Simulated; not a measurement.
A run of the program is set up as follows.

File input.yaml:

```yaml
crystal:
  lattice:
    - [-2.651726, 2.651726, 4.793525]
    - [2.651726, -2.651726, 4.793525]
    - [2.651726, 2.651726, -4.793525]
  atoms:
    - { symbol: Ta, position: [0.801911, 0.801911, 0.0] }
    - { symbol: Ta, position: [0.198089, 0.198089, 0.0] }
    - { symbol: O, position: [0.5, 0.5, 0.5] }
    - { symbol: O, position: [0.0, 0.0, 0.5] }
    - { symbol: O, position: [0.0, 0.5, 0.0] }
    - { symbol: O, position: [0.5, 0.0, 0.0] }
    - { symbol: O, position: [0.0, 0.0, 0.0] }
hamiltonian:
  xc: pbesol
  pseudopotentials: { kind: paw_fr }
magnetization:
  noncollinear: true
  spin_orbit: true
kpoints:
  mp_grid: { grid: [7, 7, 7] }
  band_path:
    path:
      - [[0.0, 0.0, 0.0], [0.5, -0.5, 0.0], [0.5, -0.5, 0.1530091155], [0.3265045578, -0.3265045578, 0.3265045578], [0.0, 0.0, 0.0], [0.5, 0.5, -0.5], [0.6734954422, 0.3265045578, -0.3265045578], [0.5, 0.0, 0.0], [0.75, -0.25, -0.25], [0.8469908845, 0.1530091155, -0.5], [0.5, 0.5, -0.5]]
      - [[0.5, -0.5, 0.0], [0.75, -0.25, -0.25]]
    npoints: 10
scf:
  occupations: { method: fermi_dirac, width: 0.05 }
  n_extra_bands: 17
output:
  forces: true
  stress: true
  eigenvalues: true
  fatbands: true
  write_density: true
  write_potential: true
  elf: true
  volumetric_format: npy
```

Potentials or basis: built-in PAW.

The run is started by

```console
$ dft run input.yaml --threads 4 --pin off --max-ram 11264MiB --backend cpu --events-out ev --progress --plain --runs-dir out
```

Task: Estimate the band gap on the k mesh.

Result: 1.55 eV, direct.

Task: What does it give for the band gap along the path?

Result: 1.55 eV, direct.

Levels at the corners of the path, in eV from the valence-band top:
```csv
point,band 53,band 54,band 55,band 56,band 57,band 58,band 59,band 60
Γ,-1.11,-1.11,0.00,0.00,1.55,1.55,1.69,1.69
X,-2.09,-2.09,-1.96,-1.96,1.92,1.92,3.75,3.75
Y,-1.88,-1.88,-1.29,-1.29,2.51,2.51,3.71,3.71
S,-1.07,-1.07,-0.47,-0.47,3.16,3.16,3.66,3.66
Γ,-1.11,-1.11,0.00,0.00,1.55,1.55,1.69,1.69
Z,-1.16,-1.16,0.00,0.00,1.72,1.72,3.53,3.53
S1,-1.07,-1.07,-0.47,-0.47,3.16,3.16,3.66,3.66
N,-0.80,-0.80,-0.78,-0.78,2.87,2.87,3.56,3.56
P,-2.11,-2.11,-2.04,-2.04,2.59,2.59,2.77,2.77
Y1,-1.88,-1.88,-1.29,-1.29,2.51,2.51,3.71,3.71
Z,-1.16,-1.16,0.00,0.00,1.72,1.72,3.53,3.53
X,-2.09,-2.09,-1.96,-1.96,1.92,1.92,3.75,3.75
P,-2.11,-2.11,-2.04,-2.04,2.59,2.59,2.77,2.77
```

 Expect the measured gap to be larger: semilocal functionals such as PBEsol lack the derivative discontinuity.

Cost: the PBEsol band structure with spin-orbit coupling behind this (7 atoms in its input) needed 2.3 min of wall time on 4 threads of Arm Neoverse V2, with a peak memory of 1.7 GiB. The host was shared, so the time is rough. The program was a development build.
